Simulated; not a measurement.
MoSe$_{2}$: zone-centre modes

The calculation used an electronic-structure code, DFT PBE+D3(BJ), scalar-relativistic, plane waves, PAW. Cutoff 420 eV, Γ-centred 12×12×2 k-points, Gaussian smearing of 0.05 eV. No spin polarisation.

Zero of the scan (relaxed at this level):

```yaml
crystal:
  lattice:
    - [3.27700, 0.00000, 0.00000]
    - [-1.63850, 2.83797, 0.00000]
    - [0.00000, 0.00000, 12.73390]
  atoms:
    - { symbol: Mo, position: [0.66667, 0.33333, 0.25004] }
    - { symbol: Mo, position: [0.33333, 0.66667, 0.74996] }
    - { symbol: Se, position: [0.33333, 0.66667, 0.38150] }
    - { symbol: Se, position: [0.66667, 0.33333, 0.88143] }
    - { symbol: Se, position: [0.33333, 0.66667, 0.11857] }
    - { symbol: Se, position: [0.66667, 0.33333, 0.61850] }
```

Harmonic modes by finite displacements of 0.02 Å, without the LO–TO term.

At this geometry, is the structure stable against these modes?

Yes: no mode is imaginary beyond 10 cm⁻¹, and only the three translations lie near zero.

List the wavenumbers in cm⁻¹.

0, 0, 0, 30, 30, 51, 165, 165, 167, 167, 238, 244, 282, 282, 282, 282, 346, 350.

Cost: 1 run of about 4.9 core-minutes, on Intel Xeon Processor @ 2.70GHz (shared hosts).